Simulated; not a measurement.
Bicrystals of relaxed bulk Al (Fm-3m, 16.50 Å³/atom, gap on the mesh 0.00 eV): one grain is mirrored in the boundary plane and shifted (fractions of the plane's cell), where said the two species change places in it, close atoms are joined, tilt boundaries are opened by 0.15 Å, then atoms and the cell's height are relaxed. Energies are the mean of the cell's two boundaries over the bulk on a matched mesh; other shifts may lie lower.

Method: DFT PBE, scalar-relativistic, plane waves, PAW.

Settings: cutoff 420 eV, Γ-centred mesh 12×4×2 on the computed 44-atom cell, Gaussian smearing of 0.10 eV; no spin polarisation.

Start (Σ11 (332), mirror between planes, shift [0, 0.5]):

```
Al
1.0
     2.85774    0.00000    0.00000
     0.00000   13.40400    0.00000
     0.00000    0.00000   19.25611
Al
44
Direct
  0.00000 0.27273 0.07842
  0.00000 0.54545 0.16791
  0.00000 0.81818 0.25740
  0.00000 0.09091 0.34690
  0.00000 0.36364 0.43639
  0.50000 0.81818 0.01130
  0.50000 0.09091 0.10079
  0.50000 0.36364 0.19028
  0.50000 0.63636 0.27978
  0.50000 0.90909 0.36927
  0.50000 0.18182 0.45876
  0.50000 0.45455 0.05604
  0.50000 0.72727 0.14554
  0.50000 0.00000 0.23503
  0.50000 0.27273 0.32452
  0.50000 0.54545 0.41402
  0.00000 0.63636 0.03367
  0.00000 0.90909 0.12316
  0.00000 0.18182 0.21266
  0.00000 0.45455 0.30215
  0.00000 0.72727 0.39164
  0.00000 0.00000 0.48114
  0.00000 0.77273 0.91379
  0.00000 0.04545 0.82430
  0.00000 0.31818 0.73481
  0.00000 0.59091 0.64531
  0.00000 0.86364 0.55582
  0.50000 0.31818 0.98091
  0.50000 0.59091 0.89142
  0.50000 0.86364 0.80193
  0.50000 0.13636 0.71243
  0.50000 0.40909 0.62294
  0.50000 0.68182 0.53345
  0.50000 0.95455 0.93617
  0.50000 0.22727 0.84667
  0.50000 0.50000 0.75718
  0.50000 0.77273 0.66769
  0.50000 0.04545 0.57819
  0.00000 0.13636 0.95854
  0.00000 0.40909 0.86905
  0.00000 0.68182 0.77955
  0.00000 0.95455 0.69006
  0.00000 0.22727 0.60057
  0.00000 0.50000 0.51107
```

Relax it.

The free energy falls by 70 meV/atom.

| Property | Result |
| --- | --- |
| boundary energy (mJ/m²) | 416 |
| excess width (Å) | 0.32 |
| gap on the mesh (eV) | 0 |

Relaxed structure:
```
CELL_PARAMETERS angstrom
2.85774 0.00000 0.00000
0.00000 13.40400 0.00000
0.00000 0.00000 19.58880
ATOMIC_POSITIONS crystal
Al 0.00000 0.27403 0.08202
Al 0.00000 0.54887 0.17223
Al 0.00000 0.81614 0.25621
Al 0.00000 0.09358 0.34372
Al 0.00000 0.35220 0.43077
Al 0.50000 0.82417 0.02682
Al 0.50000 0.08712 0.08763
Al 0.50000 0.36464 0.19122
Al 0.50000 0.63995 0.28477
Al 0.50000 0.90313 0.36346
Al 0.50000 0.17810 0.46252
Al 0.50000 0.46598 0.06143
Al 0.50000 0.72461 0.14850
Al 0.50000 0.00204 0.23601
Al 0.50000 0.26931 0.31997
Al 0.50000 0.54415 0.41019
Al 0.00000 0.64009 0.02969
Al 0.00000 0.91505 0.12876
Al 0.00000 0.17822 0.20744
Al 0.00000 0.45354 0.30098
Al 0.00000 0.73105 0.40458
Al 0.00000 0.99402 0.46539
Al 0.00000 0.77403 0.91019
Al 0.00000 0.04887 0.81998
Al 0.00000 0.31614 0.73600
Al 0.00000 0.59358 0.64849
Al 0.00000 0.85220 0.56144
Al 0.50000 0.32417 0.96539
Al 0.50000 0.58712 0.90458
Al 0.50000 0.86464 0.80099
Al 0.50000 0.13995 0.70744
Al 0.50000 0.40313 0.62875
Al 0.50000 0.67810 0.52969
Al 0.50000 0.96598 0.93078
Al 0.50000 0.22461 0.84371
Al 0.50000 0.50204 0.75620
Al 0.50000 0.76931 0.67224
Al 0.50000 0.04415 0.58202
Al 0.00000 0.14009 0.96252
Al 0.00000 0.41505 0.86346
Al 0.00000 0.67822 0.78477
Al 0.00000 0.95354 0.69123
Al 0.00000 0.23105 0.58763
Al 0.00000 0.49402 0.52682
```

Small energy differences in metals hang on the k mesh (about 10 mJ/m² or 1 to 2 meV/atom on the mesh of the relaxation).

The run took 13 min on 4 threads of Arm Neoverse V1, on a shared host, peak memory 3.5 GiB.